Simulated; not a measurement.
**SmAl₃Pd₂**

Method: PBE, scalar-relativistic; collinear spin; PAW, 420 eV, Γ-centred 6×6×8 mesh, 0.05 eV Gaussian smearing. The datasets are the program's generated set soft_2.

```cif
data_structure
_symmetry_space_group_name_H-M 'P 1'
_symmetry_Int_Tables_number 1
_cell_length_a 5.5036
_cell_length_b 5.5036
_cell_length_c 4.2204
_cell_angle_alpha 90.000
_cell_angle_beta 90.000
_cell_angle_gamma 120.000
_cell_volume 110.71
loop_
_atom_site_label
_atom_site_type_symbol
_atom_site_fract_x
_atom_site_fract_y
_atom_site_fract_z
_atom_site_occupancy
Sm1 Sm 0.00000 0.00000 0.00000 1
Al1 Al 0.50000 0.00000 0.50000 1
Al2 Al 0.50000 0.50000 0.50000 1
Al3 Al 0.00000 0.50000 0.50000 1
Pd1 Pd 0.33333 0.66667 0.00000 1
Pd2 Pd 0.66667 0.33333 0.00000 1
```

The chain of runs began from a cell as deposited in COD, expanded in volume.

Magnetic state: ferromagnetic, site spin moments Sm 5.53 μB.

Path: Γ–M–K–Γ–A–L–H–A | L–M | H–K, with Γ = (0.000, 0.000, 0.000), M = (0.500, 0.000, 0.000), K = (0.333, 0.333, 0.000), A = (0.000, 0.000, 0.500), L = (0.500, 0.000, 0.500), H = (0.333, 0.333, 0.500) in reciprocal vectors of the calculation's cell.

Levels between -5 and 3 eV from the Fermi level at the path's named points:
| point | spin | below E_F (eV) | above E_F (eV) |
| --- | --- | --- | --- |
| Γ | up | -4.23 -3.96 -3.96 -3.94 -3.94 -3.20 -3.20 -3.13 -3.13 -2.11 -2.11 -0.95 -0.94 -0.59 -0.59 -0.40 -0.30 -0.30 -0.08 -0.04 | 0.05 0.36 0.36 2.95 2.95 |
| Γ | down | -4.18 -3.94 -3.94 -3.93 -3.93 -3.12 -3.12 -3.11 -3.11 -2.04 -2.04 -0.61 -0.48 -0.22 -0.22 | 0.00 |
| M | up | -4.33 -4.12 -4.02 -3.99 -3.86 -3.69 -3.44 -3.02 -2.94 -2.76 -2.12 -1.34 -0.49 -0.42 -0.37 -0.31 -0.12 -0.10 | 0.02 0.03 1.39 1.53 2.29 |
| M | down | -4.20 -4.10 -4.00 -3.96 -3.84 -3.65 -3.42 -2.93 -2.90 -2.71 -2.08 -1.19 | 0.16 1.58 1.90 2.05 2.50 2.88 |
| K | up | -4.96 -4.09 -4.01 -3.88 -3.88 -3.72 -3.72 -2.87 -2.67 -2.67 -2.17 -0.45 -0.42 -0.38 -0.38 -0.24 -0.24 -0.06 | 0.46 0.46 0.49 0.88 0.88 |
| K | down | -4.80 -4.07 -4.00 -3.85 -3.85 -3.70 -3.70 -2.87 -2.60 -2.60 -2.12 | 0.37 0.37 0.80 0.93 0.93 |
| A | up | -4.93 -4.93 -3.89 -3.89 -3.46 -3.36 -3.36 -3.13 -3.04 -2.87 -2.87 -0.66 -0.50 -0.44 -0.44 -0.33 -0.33 -0.33 -0.33 -0.03 | 0.01 0.01 1.63 1.63 2.33 2.88 |
| A | down | -4.92 -4.92 -3.84 -3.84 -3.47 -3.37 -3.37 -3.14 -3.06 -2.81 -2.81 -0.26 -0.26 -0.09 -0.09 | 1.49 1.49 1.79 |
| L | up | -4.20 -4.13 -3.62 -3.53 -3.32 -3.31 -3.25 -3.20 -2.89 -2.63 -1.87 -0.68 -0.47 -0.44 -0.41 -0.35 -0.22 -0.16 | 0.02 0.02 0.48 2.07 2.18 2.96 |
| L | down | -4.16 -4.05 -3.62 -3.52 -3.33 -3.30 -3.24 -3.20 -2.75 -2.59 -1.80 -0.40 -0.27 | 0.45 2.38 2.57 |
| H | up | -4.18 -4.18 -3.89 -3.40 -3.40 -3.32 -3.32 -3.10 -2.14 -1.95 -1.95 -1.48 -0.90 -0.45 -0.45 -0.36 -0.36 | 0.02 0.02 0.07 0.83 0.83 2.76 2.76 |
| H | down | -4.12 -4.12 -3.86 -3.39 -3.39 -3.33 -3.33 -3.10 -2.10 -1.85 -1.85 -1.24 -0.72 | 0.97 0.97 |

(1) By these bands, is it a metal or an insulator, and if it has a gap, where are the band edges on this path?

Answer:

(1) A metal: bands cross the Fermi level.

Without a U the open 4f shell is pinned at the Fermi level, an artefact: in the real crystal it splits into occupied and empty levels away from it, and its large orbital moment is missing here. These numbers lack spin–orbit coupling. The run wasn't fully tested for a lower electronic state. Site moments are of spin, integrated over atomic spheres. No antiparallel order was tried.

The open shells may stand above their lowest state, and forces and pressures are less sure for it. The relaxed cell is 4 % larger in volume than the cell of this structure in the Crystallography Open Database (17.76 Å³/atom, 1993).

Time and hardware: a run of the calculation behind this (6 atoms in its input, 3 SCF iterations) took 31 s of wall time on 4 threads of Intel Xeon Platinum 8488C (Sapphire Rapids), with a peak memory of 1.2 GiB. The command was `dft run input.yaml --threads 4 --pin off --max-ram 7168MiB --backend cpu --events-out ev --progress --plain --runs-dir out`. The host was shared, and the program was a development build.
